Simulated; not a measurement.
## VPO₅: a ladder of calculations

Cell of run 1: a computed structure from the Materials Project (it need not be an observed phase), atoms as given.

```cif
data_structure
_symmetry_space_group_name_H-M 'P 1'
_symmetry_Int_Tables_number 1
_cell_length_a 7.5781
_cell_length_b 6.1632
_cell_length_c 7.0720
_cell_angle_alpha 90.000
_cell_angle_beta 90.000
_cell_angle_gamma 90.000
_cell_volume 330.30
loop_
_atom_site_label
_atom_site_type_symbol
_atom_site_fract_x
_atom_site_fract_y
_atom_site_fract_z
_atom_site_occupancy
V1 V 0.67085 0.25000 0.73423 1
V2 V 0.82915 0.75000 0.23423 1
V3 V 0.17085 0.25000 0.76577 1
V4 V 0.32915 0.75000 0.26577 1
P5 P 0.61977 0.75000 0.61989 1
P6 P 0.88023 0.25000 0.11989 1
P7 P 0.11977 0.75000 0.88011 1
P8 P 0.38023 0.25000 0.38011 1
O9 O 0.54917 0.25000 0.49699 1
O10 O 0.62551 0.55096 0.74727 1
O11 O 0.62551 0.94904 0.74727 1
O12 O 0.63069 0.75000 0.15818 1
O13 O 0.71587 0.25000 0.99043 1
O14 O 0.78413 0.75000 0.49043 1
O15 O 0.86931 0.25000 0.65818 1
O16 O 0.87449 0.05096 0.24727 1
O17 O 0.87449 0.44904 0.24727 1
O18 O 0.95083 0.75000 0.99699 1
O19 O 0.04917 0.25000 0.00301 1
O20 O 0.12551 0.55096 0.75273 1
O21 O 0.12551 0.94904 0.75273 1
O22 O 0.13069 0.75000 0.34182 1
O23 O 0.45083 0.75000 0.50301 1
O24 O 0.28413 0.75000 0.00957 1
O25 O 0.36931 0.25000 0.84182 1
O26 O 0.37449 0.05096 0.25273 1
O27 O 0.37449 0.44904 0.25273 1
O28 O 0.21587 0.25000 0.50957 1
```

Atoms are numbered from 1 in the order listed; like atoms form one site, named after its first atom.

All runs are DFT with the program (plane waves and PAW, scalar-relativistic unless spin–orbit coupling is named, Γ-centred meshes, Fermi–Dirac smearing where given) in this cell.

Run 1: PBE, atoms as given; 420 eV, 3×4×3 k-points, smearing 0.02 eV.
Run 2: r2SCAN, atoms as given; 500 eV, 3×4×3 k-points, smearing 0.02 eV.
Run 3: PBE, atoms as given; 350 eV, 3×4×3 k-points, smearing 0.02 eV; this cutoff lies below the one recommended for these PAW files.

Q: What does each run give, and what moves the gradients most?

A: 

| run | V V_zz (η) | O9 V_zz (η) | O10 V_zz (η) | O12 V_zz (η) | O13 V_zz (η) |
| --- | --- | --- | --- | --- | --- |
| 1 | -1.55 (0.93) | 9.70 (0.09) | 9.73 (0.29) | -1.44 (0.44) | 8.99 (0.08) |
| 2 | 1.52 (0.85) | 9.92 (0.10) | 9.95 (0.29) | -1.01 (0.55) | 9.23 (0.05) |
| 3 | -1.55 (0.89) | 9.55 (0.09) | 9.58 (0.29) | -1.42 (0.43) | 8.84 (0.08) |

V_zz in 10²¹ V/m²; 5 of the 6 sets of like atoms are followed. Against run 1, the gradient tensors on these sites move by at most 0.44 in run 2 (O12), 0.15 in run 3 (O10). Taken one at a time, the functional (r2SCAN with its higher cutoff) moves the tensors on these sites by up to 0.44 (largest principal value of the change, on O12), the cutoff by 0.15 (O10). On some sites the largest principal value moves to another axis from run to run, and the sign of V_zz can flip with it. On V η is near 1, so the change of sign is little more than a relabelling of axes.

In runs 1, 2, 3 the atoms aren't at the calculated equilibrium (largest force 0.67, 1.0, 0.67 eV/Å). The cell isn't the equilibrium one in runs 1, 3 (calculated pressure 6, 5 GPa), and the entry's cell may itself be off.

Run times: 3 timed runs behind this (inputs of 28 atoms) took 48 s to 1.8 min of wall time each, on one thread of Arm Neoverse V2. Launch command: `dft run input.yaml --threads 1 --pin off --max-ram 2560MiB --backend cpu --events-out ev --progress --plain --runs-dir out`. The hosts were shared, and the program was a development build.
